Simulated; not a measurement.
The system is TiSeS.

```
Se Ti S
1.0
     3.48827    0.00000    0.00000
    -1.74413    3.02093    0.00000
     0.00000    0.00000    6.18189
Se Ti S
1 1 1
Direct
  0.66667 0.33333 0.24321
  0.33333 0.66667 0.98598
  0.00000 0.00000 0.77081
```

The cell comes from a database or a generator and needn't be the stable form of this composition.

| Quantity | Value |
| --- | --- |
| Program | unnamed code |
| Task | relaxation of cell and atoms |
| Functional | LDA |
| Potentials or basis | built-in PAW |
| Cutoff | 420 eV (not typed: the program's choice for these potentials) |
| k mesh | 9 × 9 × 5 |
| Occupations | fermi-dirac, width 0.05 eV |
| Spin | no spin polarisation |

At the start: volume 21.71 Å³/atom.

Task: How do energy, volume and symmetry change on relaxing?

Result: It ends after 8 steps and the volume is 18.61 Å³/atom (-14.3 %); space group P3m1 (No. 156, to 0.05 Å).

The path:
```tsv
step	energy change (eV)	largest force (eV/Å)	volume (Å³)
1	0.0000	0.3196	65.14
2	-0.0985	0.2036	56.68
3	-0.1231	0.0561	56.37
4	-0.1269	0.0911	55.35
5	-0.1278	0.0244	56.11
6	-0.1279	0.0540	55.84
7	-0.1281	0.0040	55.84
8	-0.1268	0.0042	55.84
```

Final structure:
```
CELL_PARAMETERS angstrom
3.37492 0.00000 0.00000
-1.68746 2.92276 0.00000
0.00000 0.00000 5.66047
ATOMIC_POSITIONS crystal
Se 0.66667 0.33333 0.26844
Ti 0.33333 0.66667 0.98551
S 0.00000 0.00000 0.74604
```

Caveat: the plane-wave basis is chosen anew once the cell has moved, so the energies of steps on either side of that aren't comparable; the PAW data sets come from PBE, with cores solved anew for the run's functional, which leaves a small shift of forces and pressure.

Cost: the LDA cell relaxation behind this (3 atoms in its input) took 61 s (wall time) on 2 threads of Intel Xeon at 2.5 GHz (Skylake/Cascade Lake), with a peak memory of 0.45 GiB. Launch command: `dft run input.yaml --threads 2 --pin off --max-ram 5632MiB --backend cpu --events-out ev --progress --plain --runs-dir out`. The host was shared, so the time is rough. The program was a development build.
